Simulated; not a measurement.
Method: DFT PBE, scalar-relativistic, plane waves, PAW. Settings: cutoff 420 eV, Γ-centred meshes spaced at most about 0.3 Å⁻¹, and about 0.25 Å⁻¹ or finer for metals (2π included), Gaussian smearing. No spin polarisation.

All energies are static (0 K, no zero-point motion).

Two forms of Mo₃Ir were relaxed alike.

A.

```xyz
4
Lattice="3.9539 0.0000 0.0000 0.0000 3.9539 0.0000 0.0000 0.0000 3.9539" Properties=species:S:1:pos:R:3 pbc="T T T"
Mo    0.0000    1.9769    1.9769
Mo    1.9769    0.0000    1.9769
Mo    1.9769    1.9769    0.0000
Ir    0.0000    0.0000    0.0000
```

B.

```xyz
8
Lattice="4.9897 0.0000 0.0000 0.0000 4.9897 0.0000 0.0000 0.0000 4.9897" Properties=species:S:1:pos:R:3 pbc="T T T"
Mo    2.4949    1.2474    0.0000
Mo    2.4949    3.7423    0.0000
Mo    1.2474    0.0000    2.4949
Mo    3.7423    0.0000    2.4949
Mo    0.0000    2.4949    1.2474
Mo    0.0000    2.4949    3.7423
Ir    2.4949    2.4949    2.4949
Ir    0.0000    0.0000    0.0000
```

Question: Which would you expect to be lower, and how large is the difference?

Answer: B is lower, by 87 meV/atom. A has the Cu3Au (L1_2) type, space group Pm-3m (No. 221), 15.5 Å³/atom and no gap on its mesh; B has the A15 type, space group Pm-3n (No. 223), 15.5 Å³/atom and no gap. Counting all near atoms (those within 1.25 times the shortest distance at each site; a plus sign parts nearer from farther groups), A has Mo 12, Ir 12 and B has Mo 2+12, Ir 12. In A, Mo is surrounded by 4 Ir at 2.80 Å and 8 Mo at 2.80 Å; around Ir lie 12 Mo at 2.80 Å. In B, around Mo lie 2 Mo at 2.49 Å, 4 Ir at 2.79 Å and 8 Mo at 3.06 Å; around Ir lie 12 Mo at 2.79 Å. Origin: A, invented; B, reached from a Materials Project cell.

These runs have no spin–orbit coupling, which can matter for Ir. Cells relaxed within their symmetry can be saddle points.
